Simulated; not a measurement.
The system is GaGeTe.

```
CELL_PARAMETERS angstrom
2.03608 1.17553 12.00491
-2.03608 1.17553 12.00491
0.00000 -2.35107 12.00491
ATOMIC_POSITIONS crystal
Te 0.88637 0.88637 0.88637
Te 0.11363 0.11363 0.11363
Ge 0.67776 0.67776 0.67776
Ge 0.32224 0.32224 0.32224
Ga 0.74541 0.74541 0.74541
Ga 0.25459 0.25459 0.25459
```

The cell is a database's computed one.

```yaml
Program: an electronic-structure code
Task: relaxation of cell and atoms
Functional: LDA
Potentials_or_basis: built-in PAW
Cutoff: "420 eV (not typed: the program's choice for these potentials)"
k_mesh: 8 × 8 × 8
Occupations: fermi-dirac, width 0.05 eV
Spin: no spin polarisation
```

At the start: volume 28.73 Å³/atom.

Q: How do energy, volume and symmetry change on relaxing?

A: It ends after 6 steps and the volume is 26.47 Å³/atom (-7.9 %); space group R-3m (No. 166, to 0.05 Å).

The path:
```csv
step,energy change (eV),largest force (eV/Å),volume (Å³)
1,0.0000,0.1313,172.40
2,-0.0673,0.1664,159.26
3,-0.0817,0.0035,158.60
4,-0.0824,0.0214,158.99
5,-0.0825,0.0063,158.84
6,-0.0801,0.0063,158.84
```

Final structure:
```cif
data_structure
_symmetry_space_group_name_H-M 'P 1'
_symmetry_Int_Tables_number 1
_cell_length_a 11.6198
_cell_length_b 11.6198
_cell_length_c 11.6198
_cell_angle_alpha 19.890
_cell_angle_beta 19.890
_cell_angle_gamma 19.890
_cell_volume 158.84
loop_
_atom_site_label
_atom_site_type_symbol
_atom_site_fract_x
_atom_site_fract_y
_atom_site_fract_z
_atom_site_occupancy
Te1 Te 0.88119 0.88119 0.88119 1
Te2 Te 0.11881 0.11881 0.11881 1
Ge1 Ge 0.67824 0.67824 0.67824 1
Ge2 Ge 0.32176 0.32176 0.32176 1
Ga1 Ga 0.74869 0.74869 0.74869 1
Ga2 Ga 0.25131 0.25131 0.25131 1
```

Caveat: the plane-wave basis is chosen anew once the cell has moved, so the energies of steps on either side of that aren't comparable; the PAW data sets come from PBE, with cores solved anew for the run's functional, which leaves a small shift of forces and pressure.

Run time: the LDA cell relaxation behind this (6 atoms in its input) needed 38 s of wall time on 2 threads of Intel Xeon 6975P-C (Granite Rapids), with a peak memory of 0.79 GiB. Command: `dft run input.yaml --threads 2 --pin off --max-ram 5632MiB --backend cpu --events-out ev --progress --plain --runs-dir out`. The host was shared with other jobs. The program was a development build.
